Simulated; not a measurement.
## Li2S: the effect of functional

Li2S:

```
S Li
1.0
     0.00000    2.82541    2.82541
     2.82541    0.00000    2.82541
     2.82541    2.82541    0.00000
S Li
1 2
Cartesian
  0.0000 0.0000 0.0000
  4.2381 4.2381 4.2381
  1.4127 1.4127 1.4127
```

The cell isn't the ideal one: volume scaled by 0.98.

Alike in all runs:

| Property | Result |
| --- | --- |
| Program | unnamed code |
| Task | single point |
| Potentials or basis | all-electron LAPW, scalar-relativistic |
| Basis error allowed | 0.002 eV/atom |
| k mesh | 8 × 8 × 8 |
| Occupations | fermi-dirac, width 0.05 eV |
| Spin | no spin polarisation |

```csv
functional,cutoff,gap on the mesh (eV),pressure (GPa)
LDA,155 eV (chosen from the basis error),3.15,-1.9
PBEsol,154 eV (chosen from the basis error),3.20,0.1
r2SCAN,154 eV (chosen from the basis error),?,?
```

What does the run with functional r2SCAN give?

gap on the mesh 3.86 eV; pressure 0.9 GPa.

A k mesh can miss the band edges.

Wall time of the runs with 3 atoms in the input: LDA single point, 1 s; r2SCAN single point, 1.5 s; PBEsol single point, 2.7 s. They ran on 2 threads of AMD EPYC 7R13 (Zen 3). Each time covers all that its run computed. The hosts were shared, and the program was a development build.
